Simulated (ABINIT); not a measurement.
# Li2O (Fm-3m) in ABINIT: reference runs

How does Li2O come out in PBE? The cell is run as given and disturbed.

Everything below comes from runs of ABINIT 10.8.3 (patched build). Logs are shortened: lines on timing, memory, paths and dates and some standing lists are left out, and cuts for length are marked. The log counts tension as positive stress, the text compression.

### 1 The crystal as given

The structure is cubic, space group Fm-3m (No. 225). Conventional cell: a = 4.654 Å, b = 4.654 Å, c = 4.654 Å, α = 90.00°, β = 90.00°, γ = 90.00°. O (site symmetry m-3m) has 8 Li at 2.02 Å as nearest neighbours. Around Li (site symmetry -43m) lie 4 O at 2.02 Å.

The cell comes from a database or a generator and needn't be the stable form of this composition.

### 2 Single point, PBE

The input, run.abi:

```
# Pseudopotentials
pp_dirpath "./"
pseudos "O.GGA_PBE-JTH.xml, Li.GGA_PBE-JTH.xml"

# Structure
structure "poscar:POSCAR"
natom 3

# Plane-wave basis
ecut 23.0
pawecutdg 45.0

# k points
kptopt 1
ngkpt 10 10 10
nshiftk 1
shiftk 0.0 0.0 0.0

# Exchange and correlation
ixc 11

# Bands and occupations
nband 10
occopt 3
tsmear 0.00183747

# SCF cycle
nstep 100
tolvrs 1.0e-9

# Output
iomode 3
prtwf 0
prteig 0
prtebands 0
enunit 2
prtden 1
prtvha 1
prtvclmb 1
prtpot 1
```

The input, POSCAR:

```
Li2O
1.0
    0.0000000000      2.3268543819      2.3268543819
    2.3268543819      0.0000000000      2.3268543819
    2.3268543819      2.3268543819      0.0000000000
O Li
1 2
Direct
    0.0000000000      0.0000000000      0.0000000000  O
    0.2500000000      0.2500000000      0.2500000000  Li
    0.7500000000      0.7500000000      0.7500000000  Li
```

Potentials or basis: JTH PAW PBE v2.0.

On the command line:

```
$ abinit run.abi > log 2>&1
```

run.abo:

```text
.Version 10.8.3 of ABINIT
 Symmetries : space group Fm -3 m (#225); Bravais cF (face-center cubic)
================================================================================
 Values of the parameters that define the memory need of the present run
     intxc =       0    ionmov =       0      iscf =      17    lmnmax =       9
     lnmax =       5     mgfft =      30  mpssoang =       2    mqgrid =    3001
     natom =       3  nloc_mem =       2    nspden =       1   nspinor =       1
    nsppol =       1      nsym =      48    n1xccc =       1    ntypat =       2
    occopt =       3   xclevel =       2
       mpw =         914          nfft =       27000          nkpt =          47
 PAW method is used; the additional fine FFT grid is defined by:
   mgfftf=        40    nfftf =     64000
================================================================================
================================================================================

--------------------------------------------------------------------------------
------------- Echo of variables that govern the present computation ------------
--------------------------------------------------------------------------------
 -outvars: echo values of preprocessed input variables --------
            acell      1.0000000000E+00  1.0000000000E+00  1.0000000000E+00 Bohr
              amu      1.59994000E+01  6.94100000E+00
             ecut      2.30000000E+01 Hartree
           enunit           2
              ixc          11
         kptrlatt       10    0    0      0   10    0      0    0   10
          kptrlen      6.21846323E+01
            natom           3
            nband          10
            ngfft          30      30      30
          ngfftdg          40      40      40
             nkpt          47
            nstep         100
             nsym          48
           ntypat           2
           occopt           3
        pawecutdg      4.50000000E+01 Hartree
         pawxcdev           0
        prtebands           0
           prteig           0
           prtpot           1
         prtvclmb           1
           prtvha           1
            prtwf           0
            rprim      0.0000000000E+00  4.3971175167E+00  4.3971175167E+00
                       4.3971175167E+00  0.0000000000E+00  4.3971175167E+00
                       4.3971175167E+00  4.3971175167E+00  0.0000000000E+00
          spgroup         225
           tolvrs      1.00000000E-09
           tsmear      1.83747000E-03 Hartree
            typat      1  2  2
           useylm           1
           xangst      0.0000000000E+00  0.0000000000E+00  0.0000000000E+00
                       1.1634271910E+00  1.1634271910E+00  1.1634271910E+00
                       3.4902815728E+00  3.4902815728E+00  3.4902815728E+00
            xcart      0.0000000000E+00  0.0000000000E+00  0.0000000000E+00
                       2.1985587583E+00  2.1985587583E+00  2.1985587583E+00
                       6.5956762750E+00  6.5956762750E+00  6.5956762750E+00
             xred      0.0000000000E+00  0.0000000000E+00  0.0000000000E+00
                       2.5000000000E-01  2.5000000000E-01  2.5000000000E-01
                       7.5000000000E-01  7.5000000000E-01  7.5000000000E-01
            znucl        8.00000    3.00000

================================================================================

 chkinp: Checking input parameters for consistency.

================================================================================
== DATASET  1 ==================================================================

--- !DatasetInfo
iteration_state: {dtset: 1, }
dimensions: {natom: 3, nkpt: 47, mband: 10, nsppol: 1, nspinor: 1, nspden: 1, mpw: 914, }
cutoff_energies: {ecut:  23.0, pawecutdg:  45.0, }
electrons: {nelect:   1.20000000E+01, charge:   0.00000000E+00, occopt:   3.00000000E+00, tsmear:   1.83747000E-03, }
meta: {optdriver: 0, ionmov: 0, optcell: 0, iscf: 17, paral_kgb: 0, }
...

 Exchange-correlation functional for the present dataset will be:
  GGA: Perdew-Burke-Ernzerhof functional - ixc=11
  J.P.Perdew, K.Burke, M.Ernzerhof, PRL 77, 3865 (1996)

 Real(R)+Recip(G) space primitive vectors, cartesian coordinates (Bohr,Bohr^-1):
 R(1)=  0.0000000  4.3971175  4.3971175  G(1)= -0.1137109  0.1137109  0.1137109
 R(2)=  4.3971175  0.0000000  4.3971175  G(2)=  0.1137109 -0.1137109  0.1137109
 R(3)=  4.3971175  4.3971175  0.0000000  G(3)=  0.1137109  0.1137109 -0.1137109
 Unit cell volume ucvol=  1.7003339E+02 bohr^3
 Angles (23,13,12)=  6.00000000E+01  6.00000000E+01  6.00000000E+01 degrees

 Coarse grid specifications (used for wave-functions):

 getcut: wavevector=  0.0000  0.0000  0.0000  ngfft=  30  30  30
         ecut(hartree)=     23.000   => boxcut(ratio)=   2.23713

 getcut : COMMENT -
  Note that boxcut > 2.2 ; recall that boxcut=Gcut(box)/Gcut(sphere) = 2
  is sufficient for exact treatment of convolution.
  Such a large boxcut is a waste : you could raise ecut
  e.g. ecut=   28.777307 Hartrees makes boxcut=2

 Fine grid specifications (used for densities):

 getcut: wavevector=  0.0000  0.0000  0.0000  ngfft=  40  40  40
         ecut(hartree)=     45.000   => boxcut(ratio)=   2.13013

--- Pseudopotential description ------------------------------------------------
- pspini: atom type   1  psp file is ./O.GGA_PBE-JTH.xml
 Pseudopotential format is: paw10
 basis_size (lnmax)=  4 (lmn_size=  8), orbitals=   0   0   1   1
 Spheres core radius: rc_sph= 1.41465230
 Shapefunction is SIN type: shapef(r)=[sin(pi*r/rshp)/(pi*r/rshp)]**2
 Radius for shape functions =  1.20231231
 Compensation charge density is not taken into account in XC energy/potential

- pspini: atom type   2  psp file is ./Li.GGA_PBE-JTH.xml
 Pseudopotential format is: paw10
 basis_size (lnmax)=  5 (lmn_size=  9), orbitals=   0   0   0   1   1
 Spheres core radius: rc_sph= 1.60264751
 Shapefunction is BESSEL type: shapef(r,l)=aa(1,l)*jl(q(1,l)*r)+aa(2,l)*jl(q(2,l)*r)
 Radius for shape functions =  1.30023672
 Compensation charge density is not taken into account in XC energy/potential

   1.92457742E+02                                ecore*ucvol(ha*bohr**3)
--------------------------------------------------------------------------------

[... 7 lines left out ...]

     iter   Etot(hartree)      deltaE(h)  residm     nres2
 ETOT  1  -31.285297828311    -3.129E+01 1.887E+00 2.749E+01
 ETOT  2  -31.333933185559    -4.864E-02 1.065E-01 1.961E+01
 ETOT  3  -31.317593012298     1.634E-02 8.108E-02 1.528E+00
 ETOT  4  -31.317571040220     2.197E-05 8.120E-03 1.469E-01
 ETOT  5  -31.317657673618    -8.663E-05 3.851E-03 3.914E-03
 ETOT  6  -31.317693737927    -3.606E-05 2.567E-04 4.102E-04
 ETOT  7  -31.317694592007    -8.541E-07 8.258E-05 2.061E-05
 ETOT  8  -31.317694665745    -7.374E-08 1.006E-04 5.479E-07
 ETOT  9  -31.317694666126    -3.810E-10 1.321E-05 5.900E-09
 ETOT 10  -31.317694666186    -6.016E-11 4.625E-05 8.322E-09
 ETOT 11  -31.317694666179     7.443E-12 8.579E-06 2.868E-10

 At SCF step   11       nres2   =  2.87E-10 < tolvrs=  1.00E-09 =>converged.

 Cartesian components of stress tensor (hartree/bohr^3)
  sigma(1 1)=  5.63732865E-05  sigma(3 2)=  0.00000000E+00
  sigma(2 2)=  5.63732865E-05  sigma(3 1)=  0.00000000E+00
  sigma(3 3)=  5.63732865E-05  sigma(2 1)=  0.00000000E+00

--- !ResultsGS
iteration_state: {dtset: 1, }
comment   : Summary of ground state results
lattice_vectors:
- [  0.0000000,   4.3971175,   4.3971175, ]
- [  4.3971175,   0.0000000,   4.3971175, ]
- [  4.3971175,   4.3971175,   0.0000000, ]
lattice_lengths: [   6.21846,    6.21846,    6.21846, ]
lattice_angles: [ 60.000,  60.000,  60.000, ] # degrees, (23, 13, 12)
lattice_volume:   1.7003339E+02
convergence: {deltae:  7.443E-12, res2:  2.868E-10, residm:  8.579E-06, diffor: null, }
etotal    :  -3.13176947E+01
entropy   :   0.00000000E+00
fermie    :   1.06809967E-01
cartesian_stress_tensor: # hartree/bohr^3
- [  5.63732865E-05,   0.00000000E+00,   0.00000000E+00, ]
- [  0.00000000E+00,   5.63732865E-05,   0.00000000E+00, ]
- [  0.00000000E+00,   0.00000000E+00,   5.63732865E-05, ]
pressure_GPa:  -1.6586E+00
xred      :
- [  0.0000E+00,   0.0000E+00,   0.0000E+00,  O]
- [  2.5000E-01,   2.5000E-01,   2.5000E-01, Li]
- [  7.5000E-01,   7.5000E-01,   7.5000E-01, Li]
cartesian_forces: # hartree/bohr
- [  1.03655702E-30,  -3.98675775E-31,   7.97351550E-32, ]
- [ -3.98675775E-31,  -8.77086705E-31,   1.51496795E-30, ]
- [ -6.37881240E-31,   1.27576248E-30,  -1.59470310E-30, ]
force_length_stats: {min:   1.11344084E-30, max:   2.13951872E-30, mean:   1.68277633E-30, }
...

 Integrated electronic density in atomic spheres:
 ------------------------------------------------
 Atom  Sphere_radius  Integrated_density
    1        1.41465          4.52721285
    2        1.60265          2.13051713
    3        1.60265          2.13051713

================================================================================

 ----iterations are completed or convergence reached----

 Mean square residual over all n,k,spin=   24.901E-09; max=  85.794E-07
 reduced coordinates (array xred) for    3 atoms
       0.000000000000      0.000000000000      0.000000000000
       0.250000000000      0.250000000000      0.250000000000
       0.750000000000      0.750000000000      0.750000000000
 rms dE/dt=  5.8247E-30; max dE/dt=  1.4725E-29; dE/dt below (all hartree)
    1       0.000000000000      0.000000000000      0.000000000000
    2      -0.000000000000      0.000000000000      0.000000000000
    3       0.000000000000      0.000000000000      0.000000000000

 cartesian coordinates (angstrom) at end:
    1      0.00000000000000     0.00000000000000     0.00000000000000
    2      1.16342719095000     1.16342719095000     1.16342719095000
    3      3.49028157285000     3.49028157285000     3.49028157285000

 cartesian forces (hartree/bohr) at end:
    1      0.00000000000000    -0.00000000000000     0.00000000000000
    2     -0.00000000000000    -0.00000000000000     0.00000000000000
    3     -0.00000000000000     0.00000000000000    -0.00000000000000
 frms,max,avg= 1.0022554E-30 1.5947031E-30   0.000E+00  0.000E+00  0.000E+00 h/b

 cartesian forces (eV/Angstrom) at end:
    1      0.00000000000000    -0.00000000000000     0.00000000000000
    2     -0.00000000000000    -0.00000000000000     0.00000000000000
    3     -0.00000000000000     0.00000000000000    -0.00000000000000
 frms,max,avg= 5.1538043E-29 8.2002930E-29   0.000E+00  0.000E+00  0.000E+00 e/A
 length scales=  1.000000000000  1.000000000000  1.000000000000 bohr
              =  0.529177210544  0.529177210544  0.529177210544 angstroms
 Fermi (or HOMO) energy (hartree) =   0.10681   Average Vxc (hartree)=  -0.34286
 Eigenvalues (hartree) for nkpt=  47  k points:
 kpt#   1, nband= 10, wtk=  0.00100, kpt=  0.0000  0.0000  0.0000 (reduced coord)
  -1.57315   -1.56178   -0.55952    0.00727    0.00727    0.00727    0.19402    0.44007
   0.44007    0.44007
      occupation numbers for kpt#   1
   2.00000    2.00000    2.00000    2.00000    2.00000    2.00000    0.00000    0.00000
   0.00000    0.00000
 prteigrs : prtvol=0 or 1, do not print more k-points.

 Fermi (or HOMO) energy (eV) =   2.90645   Average Vxc (eV)=  -9.32974
 Eigenvalues (   eV  ) for nkpt=  47  k points:
 kpt#   1, nband= 10, wtk=  0.00100, kpt=  0.0000  0.0000  0.0000 (reduced coord)
 -42.80767  -42.49807  -15.22529    0.19775    0.19775    0.19775    5.27942   11.97490
  11.97490   11.97490
 prteigrs : prtvol=0 or 1, do not print more k-points.

--- !EnergyTerms
iteration_state     : {dtset: 1, }
comment             : Components of total free energy in Hartree
kinetic             :  1.08479131828752E+01
hartree             :  7.09945559214964E+00
xc                  : -4.31870402769891E+00
Ewald energy        : -1.84744399336794E+01
psp_core            :  1.13188205154784E+00
local_psp           : -2.04914682591848E+01
PAW spherical_terms : -7.11233064870539E+00
internal            : -3.13176920426959E+01
'-kT*entropy'       :  9.39955099535305E-16
total_energy        : -3.13176920426959E+01
total_energy_eV     : -8.52197814506484E+02
...

--- !EnergyTermsDC
iteration_state     : {dtset: 1, }
comment             : '"Double-counting" decomposition of free energy'
band_energy         : -7.59296758851081E+00
Ewald energy        : -1.84744399336794E+01
psp_core            :  1.13188205154784E+00
xc_dc               : -5.82436913418520E+00
PAW spherical_terms : -5.57800061351424E-01
internal            : -3.13176946661790E+01
'-kT*entropy'       :  9.39955099535305E-16
total_energy_dc     : -3.13176946661790E+01
total_energy_dc_eV  : -8.52197885895097E+02
...

--- !EnergyTermsWithPAWCore
iteration_state     : {dtset: 1, }
comment             : 'Components of total free energy, including PAW core contributions'
Total energy        : -9.04297968907766E+01
Total energy DC     : -9.04297995142597E+01
Total energy (eV)   : -2.46072013134053E+03
Total energy DC (eV): -2.46072020272915E+03
...

 Cartesian components of stress tensor (hartree/bohr^3)
  sigma(1 1)=  5.63732865E-05  sigma(3 2)=  0.00000000E+00
  sigma(2 2)=  5.63732865E-05  sigma(3 1)=  0.00000000E+00
  sigma(3 3)=  5.63732865E-05  sigma(2 1)=  0.00000000E+00

-Cartesian components of stress tensor (GPa)         [Pressure= -1.6586E+00 GPa]
- sigma(1 1)=  1.65855935E+00  sigma(3 2)=  0.00000000E+00
- sigma(2 2)=  1.65855935E+00  sigma(3 1)=  0.00000000E+00
- sigma(3 3)=  1.65855935E+00  sigma(2 1)=  0.00000000E+00

== END DATASET(S) ==============================================================
================================================================================

 -outvars: echo values of variables after computation  --------
            acell      1.0000000000E+00  1.0000000000E+00  1.0000000000E+00 Bohr
           etotal     -3.1317694666E+01
            fcart      1.0365570151E-30 -3.9867577502E-31  7.9735155005E-32
                      -3.9867577502E-31 -8.7708670505E-31  1.5149679451E-30
                      -6.3788124004E-31  1.2757624801E-30 -1.5947031001E-30
            rprim      0.0000000000E+00  4.3971175167E+00  4.3971175167E+00
                       4.3971175167E+00  0.0000000000E+00  4.3971175167E+00
                       4.3971175167E+00  4.3971175167E+00  0.0000000000E+00
           strten      5.6373286525E-05  5.6373286525E-05  5.6373286525E-05
                       0.0000000000E+00  0.0000000000E+00  0.0000000000E+00
           xangst      0.0000000000E+00  0.0000000000E+00  0.0000000000E+00
                       1.1634271910E+00  1.1634271910E+00  1.1634271910E+00
                       3.4902815728E+00  3.4902815728E+00  3.4902815728E+00
             xred      0.0000000000E+00  0.0000000000E+00  0.0000000000E+00
                       2.5000000000E-01  2.5000000000E-01  2.5000000000E-01
                       7.5000000000E-01  7.5000000000E-01  7.5000000000E-01
 Calculation completed.
```

It took 18 s on 1 thread of Arm Neoverse V1, shared host; peak memory 0.11 GiB.

Results:

| Property | Result |
| --- | --- |
| Free energy | -852.1979 eV |
| Pressure | -1.7 GPa |
| Band gap on the k mesh | 4.93 eV, indirect (least direct gap 5.08 eV) |
| Valence electrons inside the program's atomic spheres | O 4.53; Li 2.13 |

### 3 Single point, PBE (atoms moved at random, drawn with an rms of 0.05 Å)

run.abi: that of step 2 with these lines changed.

```diff
@@ -5,4 +5,18 @@
 # Structure
-structure "poscar:POSCAR"
+acell 6.2184632232 6.2184632232 6.2184632232
+rprim
+     0.0000000000     0.7071067812     0.7071067812
+     0.7071067812     0.0000000000     0.7071067812
+     0.7071067812     0.7071067812     0.0000000000
+ntypat 2
+znucl 8 3
 natom 3
+typat 1 2 2
+xred
+    -0.0148270000     0.0070780000     0.0158070000
+     0.2570830000     0.2347420000     0.2750520000
+     0.7512980000     0.7399790000     0.7535160000
+chkprim 0
+chksymtnons 0
+tolsym 1.0e-6
 
@@ -24,3 +38,3 @@
 occopt 3
-tsmear 0.00183747
+tsmear 0.05 eV
 
@@ -35,3 +49,3 @@
 prtebands 0
-enunit 2
+enunit 1
 prtden 1
```

Potentials or basis: JTH PAW PBE v2.0.

On the command line:

```
$ abinit run.abi > log 2>&1
```

Wall time 2.6 min (1 thread of Arm Neoverse V1, shared host); peak memory 0.22 GiB.

Results (log left out):

```
Free energy                                           : -852.1792 eV
Pressure                                              : -1.4 GPa
Largest force                                         : 0.309 eV/Å
Band gap on the k mesh                                : 4.86 eV, indirect (least direct gap 5.01 eV)
Valence electrons inside the program's atomic spheres : O 4.55; Li 2.13
```

Forces on the atoms (eV/Å):
```
O   -0.232  0.192  0.009
Li  -0.010 -0.308 -0.021
Li   0.242  0.116  0.012
```

Stress tensor (GPa, compression positive):
```
-1.44 -0.22  0.04
-0.22 -1.30  0.02
 0.04  0.02 -1.41
```

Levels at points of the mesh, in eV from the valence-band top:
```csv
k point,band 3,band 4,band 5,band 6,band 7,band 8,band 9,band 10
"(0.00, 0.00, 0.00)",-15.49,-0.14,-0.07,0.00,5.01,11.73,11.73,11.75
"(0.50, 0.00, 0.00)",-15.28,-2.78,-0.57,-0.43,9.01,9.45,11.71,12.10
"(0.00, 0.50, 0.00)",-15.26,-2.79,-0.58,-0.44,8.97,9.53,11.67,12.05
"(0.50, 0.50, 0.00)",-15.23,-1.65,-1.41,-1.41,4.86,13.13,13.26,14.36
"(0.00, 0.00, 0.50)",-15.29,-2.75,-0.52,-0.44,9.08,9.33,11.84,12.10
"(0.50, 0.00, 0.50)",-15.22,-1.66,-1.47,-1.37,4.87,13.13,13.32,14.32
"(0.00, 0.50, 0.50)",-15.22,-1.66,-1.45,-1.39,4.88,13.17,13.30,14.33
"(0.50, 0.50, 0.50)",-15.25,-2.82,-0.57,-0.48,8.92,9.64,11.67,11.90
```

A k mesh can miss the band edges.
